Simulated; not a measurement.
# Cu3Sn (Fm-3m): notebook

The runs below take Cu3Sn through band structure, with LDA, PBEsol.

Program: an electronic-structure code. These are calculated values, not measurements. Logs are shortened: lines on timing, memory, paths and dates and some standing lists are left out, and cuts for length are marked.

## 1. The structure

Symmetry: Fm-3m, No. 225, cubic system. The conventional cell has a = 6.166 Å, b = 6.166 Å, c = 6.166 Å, α = 90.00°, β = 90.00°, γ = 90.00°. Around Sn (site symmetry m-3m) lie 8 Cu at 2.67 Å. Cu (site symmetry -43m) is surrounded by 4 Sn at 2.67 Å and 4 Cu at 2.67 Å. Cu (site symmetry m-3m) has 8 Cu at 2.67 Å as nearest neighbours.

The cell comes from a database or a generator and needn't be the stable form of this composition.

## 2. Band structure, LDA

File input.yaml:

```yaml
crystal:
  lattice:
    - [0.0, 3.083025, 3.083025]
    - [3.083025, 0.0, 3.083025]
    - [3.083025, 3.083025, 0.0]
  atoms:
    - { symbol: Sn, position: [0.0, 0.0, 0.0] }
    - { symbol: Cu, position: [0.25, 0.25, 0.25] }
    - { symbol: Cu, position: [0.75, 0.75, 0.75] }
    - { symbol: Cu, position: [0.5, 0.5, 0.5] }
hamiltonian:
  xc: lda
  pseudopotentials: { kind: paw }
kpoints:
  mp_grid: { grid: [4, 4, 4] }
  band_path:
    path:
      - [[0.0, 0.0, 0.0], [0.5, 0.0, 0.5], [0.5, 0.25, 0.75], [0.375, 0.375, 0.75], [0.0, 0.0, 0.0], [0.5, 0.5, 0.5], [0.625, 0.25, 0.625], [0.5, 0.25, 0.75], [0.5, 0.5, 0.5], [0.375, 0.375, 0.75]]
      - [[0.625, 0.25, 0.625], [0.5, 0.0, 0.5]]
    npoints: 14
scf:
  occupations: { method: fermi_dirac, width: 0.05 }
  n_extra_bands: 10
output:
  forces: true
  stress: true
  eigenvalues: true
  fatbands: true
```

Potentials or basis: built-in PAW.

On the command line:

```console
$ dft run input.yaml --threads 2 --pin off --max-ram 5632MiB --backend cpu --events-out ev --progress --plain --runs-dir out
```

Log:

```text
Warning: RAYON_NUM_THREADS=2 ignored (pool sized by the plan → 2); use --threads N
scf.n_extra_bands = 10 over 36 filled bands (N_el = 71.0): the run solves 46 bands
Engine: dft, aarch64-unknown-linux-gnu
Pseudopotentials: kind: paw
Pseudopotential: Sn, paw, valence charge 14, recommended cutoff 420 eV (normal), Sn.paw
Pseudopotential: Cu, paw, valence charge 19, recommended cutoff 420 eV (normal), Cu.paw
Functional definition: SPW92
  exchange = slater_x
  correlation = pw_c
Crystal: 4 atoms, lattice volume = 58.609 Å³
Basis set: ecut = 420 eV, 1139 PW (Γ)
Bands: 46, of which v1, the nominal top of the filled ones, is band 36 counted from 1 (35 counted from 0)
Symmetry: 48 space group operations
Space group: Fm-3m (ITA 225), of the structure as read, at distance tolerance 3.9e-5 Å
k-points: 8 of 64
Non-local potential: Sn, projectors of the file, l = 0: 2, l = 1: 2, l = 2: 2, l = 3: 2
Non-local potential: Cu, projectors of the file, l = 0: 3, l = 1: 2, l = 2: 3, l = 3: 1
PAW form: soft (Blöchl's): semilocal exchange-correlation on the pseudo side does not see the compensation charge
PAW frozen core: Sn, regenerated for the run's functional, and the local potential with it (the file was generated under x = pbe(κ = 0.804, μ = 0.2195149727645171), c = pbe(β = 0.06672455060314922))
PAW frozen core: Cu, regenerated for the run's functional, and the local potential with it (the file was generated under x = pbe(κ = 0.804, μ = 0.2195149727645171), c = pbe(β = 0.06672455060314922))
PAW one-centre angular grid: Sn, 590 points (default); XC on 64 Gauss nodes
PAW one-centre angular grid: Cu, 590 points (default); XC on 64 Gauss nodes
Initial density: superposition of atomic densities (neutral atoms: chi_scale 0, normalization atom), corrected by the library's trained network
Initial wavefunctions: pseudopotential atomic-orbital guess
Functional: x = slater, c = lda
SCF iter   1: F=—  HF=-25546.231078 eV  |F-HF|=—  |Δ(HF+E_count)|=         —  Δρ=1.83e-2  dr2=9.39e-2  ethr=1.77e-3  ⟨swp⟩=6.2  Hψ=1402  notcnv=0  defer=2
preconditioner: auto → Kerker (q_TF=auto, 2.817 Å⁻¹)  [metal: Δε(μ)=0.091 eV  Ē_g=14.540 eV  σ=0.050 eV  W_gap=0.38  n_scr=14 (ndim 8)  ℏωp=33.3 eV  f_vac=0.000  D(μ)=2.12/eV (n_scr^D=14)]
SCF iter   2: F=—  HF=-25546.208694 eV  |F-HF|=—  |Δ(HF+E_count)|=   2.24e-2  Δρ=3.13e-3  dr2=2.77e-3  ethr=1.32e-4  ⟨swp⟩=2.0  Hψ=614  notcnv=0  defer=30
SCF iter   3: F=—  HF=-25546.207452 eV  |F-HF|=—  |Δ(HF+E_count)|=   1.24e-3  Δρ=2.45e-3  dr2=1.98e-3  ethr=3.90e-6  ⟨swp⟩=2.0  Hψ=483  notcnv=0  defer=30
SCF iter   4: F=—  HF=-25546.206863 eV  |F-HF|=—  |Δ(HF+E_count)|=   5.89e-4  Δρ=3.43e-4  dr2=1.06e-4  ethr=2.79e-6  ⟨swp⟩=2.2  Hψ=501  notcnv=0  defer=30
SCF iter   5: F=—  HF=-25546.206854 eV  |F-HF|=—  |Δ(HF+E_count)|=   8.72e-6  Δρ=1.70e-4  dr2=2.56e-5  ethr=1.50e-7  ⟨swp⟩=2.0  Hψ=481  notcnv=0  defer=30
SCF iter   6: F=—  HF=-25546.206844 eV  |F-HF|=—  |Δ(HF+E_count)|=   1.06e-5  Δρ=1.51e-4  dr2=8.55e-6  ethr=3.61e-8  ⟨swp⟩=2.0  Hψ=510  notcnv=0  defer=30
SCF iter   7: F=—  HF=-25546.206842 eV  |F-HF|=—  |Δ(HF+E_count)|=   1.93e-6  Δρ=2.83e-5  dr2=3.73e-7  ethr=1.20e-8  ⟨swp⟩=2.0  Hψ=464  notcnv=0  defer=30
SCF iter   8: F=—  HF=-25546.206842 eV  |F-HF|=—  |Δ(HF+E_count)|=   1.71e-7  Δρ=1.28e-5  dr2=1.21e-7  ethr=1.41e-10  ⟨swp⟩=9.0  Hψ=1770  notcnv=0
SCF iter   9: F=-25546.206842 eV  HF=-25546.206842 eV  |F-HF|=2.88e-9  |Δ(HF+E_count)|=   3.46e-8  Δρ=1.98e-6  dr2=3.04e-9  ethr=1.41e-10  ⟨swp⟩=4.2  Hψ=1114  notcnv=0
SCF 1 converged in 9 iterations: F = -25546.206842 eV  dr2 = 3.04e-9
NSCF: frozen V_eff on 142 k-points
SCF converged after 9 iterations
Free energy (F): -25546.206842 eV
Harris-Foulkes:  -25546.206842 eV  (|F-HF|=2.88e-9)
Internal energy: -25546.190994 eV  (E = F + TS)
E sigma→0 (E₀):  -25546.198918 eV
Entropy (-TS):   -0.015848 eV (-3.962 meV/atom)
Fermi energy:    15.652308 eV
--- Per-component energies (eV) ---
  E_band       = -1196.238277
  E_kinetic    = 1090.403231
  E_local      = -13888.870151  (includes V_loc(G=0)·N_el)
  E_nonlocal   = 1167.520733
  E_hartree    = 6307.579262
  E_xc         = -643.953206
  E_vxc        = -442.530092  (∫ρ·V_xc dr)
  E_paw        = -8789.383662  (= ΣΔE_a)
  E_vpaw       = -1737.926350  (= ΣTr[D̂ρ^β])
  E_aug_tail   = 0.000571  (compensation charges beyond the density's cutoff)
  E_ewald      = -10791.261650
  E_core_change = 1.773878  (= ΣΔE_core)
  E_smearing   = -0.015848  (= −TS)
  E_closure    = -0.000000  (closes the sum)
  Σ components = -25546.206842   (vs F -25546.206842, Δ=0.00e0)
--- Forces (eV/Å), atoms counted from 1 ---
  atom   1  Sn    -0.00000000     0.00000000    -0.00000000
  atom   2  Cu     0.00000000     0.00000000     0.00000000
  atom   3  Cu    -0.00000000     0.00000000    -0.00000000
  atom   4  Cu     0.00000000    -0.00000000     0.00000000
  max |Σ_I F_I| component: 1.16e-17 eV/Å
--- Stress (GPa, compression-positive) ---
      -11.357161      -0.000000       0.000000
       -0.000000     -11.357161      -0.000000
       -0.000000      -0.000000     -11.357161
  P = ⅓ Tr σ = -11.3572 GPa (-113.572 kbar)
--- Band table (eV; the first three rows and the last of 8) ---
  k-point 0: bands = ["-96.9913", "-96.9905", "-96.5727", "-54.8165", "-54.8165", "-54.8165", "-54.8123", "-54.8123", "-54.8123", "-54.3985", "-54.3985", "-54.3985", "-6.1990", "-6.1990", "-6.1990", "-6.1498", "-6.1498", "4.0632", "10.7667", "10.7667", "10.7667", "11.0781", "11.0781", "11.7502", "11.7502", "11.7502", "12.5249", "12.5249", "12.5249", "12.5592", "12.5592", "12.7786", "12.7786", "16.5603", "17.5739", "17.5739", "17.5739", "18.7651", "18.7651", "18.7651", "19.1942", "20.4292", "20.4292", "20.4292", "25.0895", "25.0895"]
  k-point 1: bands = ["-96.9911", "-96.9906", "-96.5728", "-54.8161", "-54.8160", "-54.8160", "-54.8129", "-54.8129", "-54.8126", "-54.3986", "-54.3985", "-54.3985", "-6.1991", "-6.1948", "-6.1948", "-6.1484", "-6.1484", "4.7807", "9.9885", "10.7659", "10.7659", "11.3116", "11.3116", "11.6134", "11.6878", "11.6878", "12.0451", "12.2171", "12.2171", "12.6710", "12.6710", "12.7580", "12.7580", "14.0831", "16.7771", "16.7771", "16.7923", "18.6303", "18.6303", "19.1679", "20.4620", "21.4578", "21.4578", "24.7319", "27.5959", "27.5959"]
  k-point 2: bands = ["-96.9909", "-96.9909", "-96.5728", "-54.8148", "-54.8148", "-54.8145", "-54.8142", "-54.8142", "-54.8142", "-54.3987", "-54.3984", "-54.3984", "-6.1993", "-6.1913", "-6.1913", "-6.1462", "-6.1462", "6.1719", "8.1253", "10.8347", "10.8347", "11.3709", "11.4661", "11.4661", "11.6804", "11.6804", "11.9713", "11.9713", "12.0211", "12.6426", "12.6426", "12.7714", "12.7714", "12.9337", "16.5465", "16.6231", "16.6231", "17.6574", "17.6574", "18.7614", "24.4633", "25.1843", "25.1843", "25.2612", "25.4736", "25.4736"]
  k-point 7: bands = ["-96.9909", "-96.9909", "-96.5728", "-54.8179", "-54.8172", "-54.8146", "-54.8146", "-54.8113", "-54.8113", "-54.3986", "-54.3986", "-54.3982", "-6.1961", "-6.1961", "-6.1813", "-6.1536", "-6.1429", "6.9253", "9.5653", "9.5653", "10.3128", "11.2956", "11.5566", "11.5566", "11.5975", "11.7944", "11.7944", "12.1218", "12.1297", "12.6780", "12.6780", "12.7131", "12.7894", "12.9266", "12.9266", "12.9282", "19.0754", "19.2106", "19.7882", "19.7882", "25.4244", "25.4244", "26.1730", "26.7930", "27.4918", "27.7654"]
```

Wall time 8.5 s (2 threads of Arm Neoverse V1, shared host); peak memory 0.43 GiB.

What came out:

```yaml
Free_energy: -25546.2068 eV
Pressure: -11.4 GPa
Band_gap_on_the_k_mesh: none (metal or under the smearing width)
```

Levels at the corners of the path, in eV from the Fermi level:
```tsv
point	band 34	band 35	band 36	band 37	band 38	band 39
Γ	0.91	1.92	1.92	1.92	3.11	3.11
X	-2.81	-2.77	-2.77	0.04	0.84	9.01
W	-2.73	-2.73	-2.72	3.42	3.56	4.14
K	-2.78	-2.64	-1.84	0.51	3.48	6.62
Γ	0.91	1.92	1.92	1.92	3.11	3.11
L	-2.72	0.89	0.97	0.97	2.01	2.01
U	-2.78	-2.64	-1.84	0.51	3.48	6.62
W	-2.73	-2.73	-2.72	3.42	3.56	4.14
L	-2.72	0.89	0.97	0.97	2.01	2.01
K	-2.78	-2.64	-1.84	0.51	3.48	6.62
U	-2.78	-2.64	-1.84	0.51	3.48	6.62
X	-2.81	-2.77	-2.77	0.04	0.84	9.01
```

Caveat: the k mesh is coarse (spacing up to 0.44 Å⁻¹), so the values aren't converged; spin-orbit coupling is left out, which moves the levels of the heavy elements; the PAW data sets come from PBE, with cores solved anew for the run's functional, which leaves a small shift of forces and pressure.

## 3. Band structure, PBEsol

input.yaml, as its differences from that of step 2:

```diff
@@ -11,3 +11,3 @@
 hamiltonian:
-  xc: lda
+  xc: pbesol
   pseudopotentials: { kind: paw }
@@ -27,2 +27,2 @@
   eigenvalues: true
-  fatbands: true
+  fatbands: false
```

Potentials or basis: built-in PAW.

On the command line:

```console
$ dft run input.yaml --threads 2 --pin off --max-ram 5632MiB --backend cpu --events-out ev --progress --plain --runs-dir out
```

Run time: 5.4 s. Hardware: 2 threads of Arm Neoverse V1, shared host; peak memory 0.43 GiB.

It converged, with:

```
Free energy            : -25715.7984 eV
Pressure               : -7.2 GPa
Band gap on the k mesh : none (metal or under the smearing width)
```

Levels at the corners of the path, in eV from the Fermi level:
| point | band 34 | band 35 | band 36 | band 37 | band 38 | band 39 |
| --- | --- | --- | --- | --- | --- | --- |
| Γ | 1.05 | 1.92 | 1.92 | 1.92 | 3.06 | 3.06 |
| X | -2.77 | -2.72 | -2.72 | 0.09 | 0.87 | 9.04 |
| W | -2.69 | -2.69 | -2.67 | 3.43 | 3.58 | 4.14 |
| K | -2.73 | -2.60 | -1.85 | 0.55 | 3.49 | 6.66 |
| Γ | 1.05 | 1.92 | 1.92 | 1.92 | 3.06 | 3.06 |
| L | -2.67 | 0.97 | 0.97 | 0.97 | 1.96 | 1.96 |
| U | -2.73 | -2.60 | -1.85 | 0.55 | 3.49 | 6.66 |
| W | -2.69 | -2.69 | -2.67 | 3.43 | 3.58 | 4.14 |
| L | -2.67 | 0.97 | 0.97 | 0.97 | 1.96 | 1.96 |
| K | -2.73 | -2.60 | -1.85 | 0.55 | 3.49 | 6.66 |
| U | -2.73 | -2.60 | -1.85 | 0.55 | 3.49 | 6.66 |
| X | -2.77 | -2.72 | -2.72 | 0.09 | 0.87 | 9.04 |

Caveat: the k mesh is coarse (spacing up to 0.44 Å⁻¹), so the values aren't converged; spin-orbit coupling is left out, which moves the levels of the heavy elements; the PAW data sets come from PBE, with cores solved anew for the run's functional, which leaves a small shift of forces and pressure.
